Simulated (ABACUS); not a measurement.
# Th (Im-3m) in ABACUS: convergence with radial spacing of the orbitals

Aim: find how far radial spacing of the orbitals must go before the results for Th settle, at PBEsol. This setting moves, with any that are tied to it; all else stays.

All numbers are computed with ABACUS 3.10.1; they aren't measurements. Logs are shortened: lines on timing, memory, paths and dates and some standing lists are left out, and cuts for length are marked.

## 1. Starting point

It takes space group Im-3m (No. 229, cubic). The conventional cell has a = 4.110 Å, b = 4.110 Å, c = 4.110 Å, α = 90.00°, β = 90.00°, γ = 90.00°. Th (site symmetry m-3m) is surrounded by 8 Th at 3.56 Å.

This isn't the form of Th at room conditions, which is fcc.

## 2. With radial spacing of the orbitals 0.08 bohr

INPUT reads:

```
INPUT_PARAMETERS
suffix              Th
calculation         scf
basis_type          lcao
pseudo_dir          ./
orbital_dir         ./
symmetry            1
dft_functional      pbesol
ecutwfc             100
pseudo_rcut         7
nspin               1
nbands              15
ks_solver           genelpa
smearing_method     mp
smearing_sigma      0.00734986
scf_thr             1e-07
scf_nmax            100
mixing_type         broyden
mixing_beta         0.7
cal_force           1
cal_stress          1
out_mul             1
lcao_dr             0.08
```

STRU reads:

```
ATOMIC_SPECIES
Th 232.0377 Th.upf

NUMERICAL_ORBITAL
Th_confined-atom_8au_4s3p4d3f.orb

LATTICE_CONSTANT
1.8897261246

LATTICE_VECTORS
-2.0550000000 2.0550000000 2.0550000000
2.0550000000 -2.0550000000 2.0550000000
2.0550000000 2.0550000000 -2.0550000000

ATOMIC_POSITIONS
Direct

Th
0.0
1
0.0000000000 0.0000000000 0.0000000000 1 1 1
```

KPT reads:

```
K_POINTS
0
Gamma
8 8 8 0 0 0
```

Potentials or basis: unnamed-code NC PBE, unnamed-code NC actinides, TZDP LCAO (the cutoffs set its grid).

On the command line:

```sh
$ OMP_NUM_THREADS=1 mpirun -np 4 abacus > log
```

running log:

```text
[... set-up lines left out ...]
 LCAO ALGORITHM --------------- ION=   1  ELEC=   1--------------------------------

 Density error is 0.0297131596358
----------------------------------------------------------
     Energy           Rydberg                 eV
----------------------------------------------------------
 E_KohnSham     -346.6207508289      -4716.0172563109
 E_Harris       -349.5837394208      -4756.3307842706
 E_Fermi        1.2894948329         17.5444772687
----------------------------------------------------------

 LCAO ALGORITHM --------------- ION=   1  ELEC=   2--------------------------------

 Density error is 0.00462952868945
----------------------------------------------------------
     Energy           Rydberg                 eV
----------------------------------------------------------
 E_KohnSham     -346.6297750064      -4716.1400365443
 E_Harris       -346.4306569797      -4713.4308968072
 E_Fermi        1.2705504429         17.2867256197
----------------------------------------------------------

 LCAO ALGORITHM --------------- ION=   1  ELEC=   3--------------------------------

 Density error is 0.00157022223108
----------------------------------------------------------
     Energy           Rydberg                 eV
----------------------------------------------------------
 E_KohnSham     -346.6298226559      -4716.1406848500
 E_Harris       -346.6452483912      -4716.3505627452
 E_Fermi        1.2716971045         17.3023267514
----------------------------------------------------------

 LCAO ALGORITHM --------------- ION=   1  ELEC=   4--------------------------------

 Density error is 0.000112569802882
----------------------------------------------------------
     Energy           Rydberg                 eV
----------------------------------------------------------
 E_KohnSham     -346.6298233606      -4716.1406944379
 E_Harris       -346.6241339538      -4716.0632860870
 E_Fermi        1.2714098255         17.2984181202
----------------------------------------------------------

 LCAO ALGORITHM --------------- ION=   1  ELEC=   5--------------------------------

 Density error is 2.97949551386e-05
----------------------------------------------------------
     Energy           Rydberg                 eV
----------------------------------------------------------
 E_KohnSham     -346.6298234101      -4716.1406951117
 E_Harris       -346.6327476678      -4716.1804816788
 E_Fermi        1.2714671289         17.2991977728
----------------------------------------------------------

 LCAO ALGORITHM --------------- ION=   1  ELEC=   6--------------------------------

 Density error is 2.37626820248e-06
----------------------------------------------------------
     Energy           Rydberg                 eV
----------------------------------------------------------
 E_KohnSham     -346.6298234171      -4716.1406952068
 E_Harris       -346.6300499584      -4716.1437774586
 E_Fermi        1.2714496919         17.2989605307
----------------------------------------------------------

 LCAO ALGORITHM --------------- ION=   1  ELEC=   7--------------------------------

 Density error is 3.67900677688e-08
----------------------------------------------------------
     Energy           Rydberg                 eV
----------------------------------------------------------
 E_KohnSham     -346.6298234172      -4716.1406952081
 E_KS(sigma->0) -346.6298446346      -4716.1409838856
 E_Harris       -346.6298244473      -4716.1407092224
 E_band         -47.4787636211       -645.9817192420
 E_one_elec     -158.2206400037      -2152.7022452574
 E_Hartree      74.0142105300        1007.0149961791
 E_xc           -35.6383206554       -484.8842280643
 E_Ewald        -226.7851369403      -3085.5700840980
 E_entropy(-TS) 0.0000636522         0.0008660326
 E_descf        0.0000000000         0.0000000000
 E_exx          0.0000000000         0.0000000000
 E_Fermi        1.2714481466         17.2989395058
----------------------------------------------------------

 charge density convergence is achieved
 final etot is -4716.1406952 eV
 EFERMI = 17.298939506 eV

 STATE ENERGY(eV) AND OCCUPATIONS    NSPIN == 1
 1/29 kpoint (Cartesian) = 0.0000 0.0000 0.0000 (1001 pws)
       1       -66.4706     0.00390625
       2       -66.4706     0.00390625
       3       -66.4580     0.00390625
       4       -66.4580     0.00390625
       5       -66.4580     0.00390625
       6       -22.3749     0.00390625
       7       0.704572     0.00390625
       8       0.704572     0.00390625
       9       0.704572     0.00390625
      10        12.6034     0.00390625
      11        18.3857   -6.14094e-54
      12        18.3857   -6.14094e-54
      13        18.3857   -6.14094e-54
      14        18.5135   -1.14046e-66
      15        18.5135   -1.14046e-66

 2/29 kpoint (Cartesian) = 0.030414 -0.030414 0.0000 (1002 pws)
       1       -66.4706      0.0468750
       2       -66.4706      0.0468750
       3       -66.4580      0.0468750
       4       -66.4579      0.0468750
       5       -66.4578      0.0468750
       6       -22.3490      0.0468750
       7       0.370582      0.0468750
       8       0.608742      0.0468750
       9       0.700232      0.0468750
      10        13.2217      0.0468750
      11        17.6520   -1.65996e-07
      12        17.7203   -1.02248e-09
      13        18.3594   -2.02054e-50
      14        18.6940   -5.54254e-86
      15        19.0405   -3.18692e-88

 3/29 kpoint (Cartesian) = 0.060827 -0.060827 0.0000 (992 pws)
       1       -66.4707      0.0468750
       2       -66.4707      0.0468750
       3       -66.4581      0.0468750
       4       -66.4577      0.0468750
       5       -66.4573      0.0468750
       6       -22.2859      0.0468750
       7      -0.345376      0.0468750
       8       0.386152      0.0468750
       9       0.689341      0.0468750
      10        14.3660      0.0468750
      11        17.0783      0.0470573
      12        17.3597     0.00359530
      13        18.3449   -4.20331e-49
      14        18.9922   -3.09859e-88
      15        19.2734   -3.61321e-88

 4/29 kpoint (Cartesian) = 0.091241 -0.091241 0.0000 (990 pws)
       1       -66.4708      0.0468750
       2       -66.4707      0.0468750
       3       -66.4581      0.0468750
       4       -66.4575      0.0468750
       5       -66.4568      0.0468750
       6       -22.2218      0.0468750
       7      -0.969925      0.0468750
       8       0.174902      0.0468750
       9       0.677860      0.0468750
      10        14.5730      0.0468750
      11        16.6446      0.0468750
      12        18.3619   -1.19023e-50
      13        18.3908   -2.44336e-53
      14        19.1736   -3.43047e-88
      15        19.5109   -4.04781e-88

 5/29 kpoint (Cartesian) = 0.12165 0.12165 0.24331 (981 pws)
       1       -66.4708      0.0234375
       2       -66.4707      0.0234375
       3       -66.4581      0.0234375
       4       -66.4574      0.0234375
       5       -66.4566      0.0234375
       6       -22.1949      0.0234375
       7       -1.20865      0.0234375
       8      0.0904348      0.0234375
       9       0.672941      0.0234375
      10        14.4673      0.0234375
      11        16.4923      0.0234375
      12        18.4233   -9.26391e-57
      13        18.7600   -1.33683e-88
      14        19.2309   -1.76771e-88
      15        19.9087   -2.38789e-88

 6/29 kpoint (Cartesian) = 0.060827 -0.030414 -0.030414 (993 pws)
       1       -66.4707      0.0937500
       2       -66.4707      0.0937500
       3       -66.4580      0.0937500
       4       -66.4578      0.0937500
       5       -66.4574      0.0937500
       6       -22.3045      0.0937500
       7      -0.123913      0.0937500
       8       0.489440      0.0937500
       9       0.623750      0.0937500
      10        14.1949      0.0937500
      11        17.1195      0.0951242
      12        17.2923      0.0521278
      13        18.3778   -8.03051e-52
      14        18.9549   -6.06050e-88
      15        19.3096   -7.35879e-88

[... levels at 23 further k points ...]

 correction force for each atom along direction 1 is 2.48703e-13
 correction force for each atom along direction 2 is 2.22810e-13
 correction force for each atom along direction 3 is 2.14177e-13
------------------------------------------------------------------------------------------
 TOTAL-FORCE (eV/Angstrom)
------------------------------------------------------------------------------------------
                       Th1         0.0000000000         0.0000000000         0.0000000000
------------------------------------------------------------------------------------------

----------------------------------------------------------------
 TOTAL-STRESS (KBAR)
----------------------------------------------------------------
       -68.7801178676        -0.0000000000        -0.0000000000
        -0.0000000000       -68.7801178676         0.0000000000
         0.0000000000         0.0000000000       -68.7801178676
----------------------------------------------------------------
 TOTAL-PRESSURE: -68.780118 KBAR

 --------------------------------------------
 !FINAL_ETOT_IS -4716.1406952080569681 eV
 --------------------------------------------
```

Run time: 7 s. Hardware: 4 MPI ranks of Intel Xeon 6975P-C (Granite Rapids), shared host; peak memory 0.48 GiB.

What came out:

```yaml
Free_energy: -4716.1407 eV
Pressure: -6.9 GPa
Band_gap_on_the_k_mesh: none (metal or under the smearing width)
```

## 3. With radial spacing of the orbitals 0.04 bohr

INPUT, as its differences from that of step 2:

```diff
@@ -22,2 +22,2 @@
 out_mul             1
-lcao_dr             0.08
+lcao_dr             0.04
```

STRU is that of step 2.

KPT is that of step 2.

Potentials or basis: unnamed-code NC PBE, unnamed-code NC actinides, TZDP LCAO (the cutoffs set its grid).

On the command line:

```sh
$ OMP_NUM_THREADS=1 mpirun -np 4 abacus > log
```

It took 6.8 s on 4 MPI ranks of Intel Xeon 6975P-C (Granite Rapids), shared host; peak memory 0.48 GiB.

Results:

```yaml
Free_energy: -4716.1407 eV
Pressure: -6.9 GPa
Band_gap_on_the_k_mesh: none (metal or under the smearing width)
```

## 4. With radial spacing of the orbitals 0.02 bohr

INPUT, as its differences from that of step 3:

```diff
@@ -22,2 +22,2 @@
 out_mul             1
-lcao_dr             0.04
+lcao_dr             0.02
```

STRU is that of step 3.

KPT is that of step 3.

On the command line:

```sh
$ OMP_NUM_THREADS=1 mpirun -np 4 abacus > log
```

It took 6.8 s on 4 MPI ranks of Intel Xeon 6975P-C (Granite Rapids), shared host; peak memory 0.48 GiB.

It converged, with:

```
Free energy            : -4716.1407 eV
Pressure               : -6.9 GPa
Band gap on the k mesh : none (metal or under the smearing width)
```

## 5. With radial spacing of the orbitals 0.01 bohr

INPUT, as its differences from that of step 4:

```diff
@@ -22,2 +22,2 @@
 out_mul             1
-lcao_dr             0.02
+lcao_dr             0.01
```

STRU is that of step 4.

KPT is that of step 4.

On the command line:

```sh
$ OMP_NUM_THREADS=1 mpirun -np 4 abacus > log
```

Run time: 6.8 s. Hardware: 4 MPI ranks of Intel Xeon 6975P-C (Granite Rapids), shared host; peak memory 0.48 GiB.

Results (log left out):

```yaml
Free_energy: -4716.1407 eV
Pressure: -6.9 GPa
Band_gap_on_the_k_mesh: none (metal or under the smearing width)
```

## 6. With radial spacing of the orbitals 0.005 bohr

INPUT, as its differences from that of step 5:

```diff
@@ -22,2 +22,2 @@
 out_mul             1
-lcao_dr             0.01
+lcao_dr             0.005
```

STRU is that of step 5.

KPT is that of step 5.

Potentials or basis: unnamed-code NC PBE, unnamed-code NC actinides, TZDP LCAO (the cutoffs set its grid).

On the command line:

```sh
$ OMP_NUM_THREADS=1 mpirun -np 4 abacus > log
```

It took 7.2 s on 4 MPI ranks of Intel Xeon 6975P-C (Granite Rapids), shared host; peak memory 0.48 GiB.

The run converged. Its results:

| Quantity | Value |
| --- | --- |
| Free energy | -4716.1407 eV |
| Pressure | -6.9 GPa |
| Band gap on the k mesh | none (metal or under the smearing width) |

## 7. The series at a glance

```csv
radial spacing of the orbitals,"energy less the tightest run, at zero smearing (meV/atom)",SCF cycles,CPU time (s)
0.08 bohr,0.00,7,28
0.04 bohr,0.00,7,27
0.02 bohr,0.00,7,27
0.01 bohr,0.00,7,27
0.005 bohr,0.00,7,28
```

Against the tightest run, the energy stays within 1 meV/atom from 0.08 bohr on. The tightest run that finished is the yardstick and may itself not be fully converged.

Caveats: the atomic orbitals were generated for these runs and aren't a published set; the potentials were made for another functional, which shifts forces and pressure; spin-orbit coupling is left out, which moves the levels of the heavy elements; the basis of atomic orbitals isn't converged, which shifts pressures, moduli and gaps.
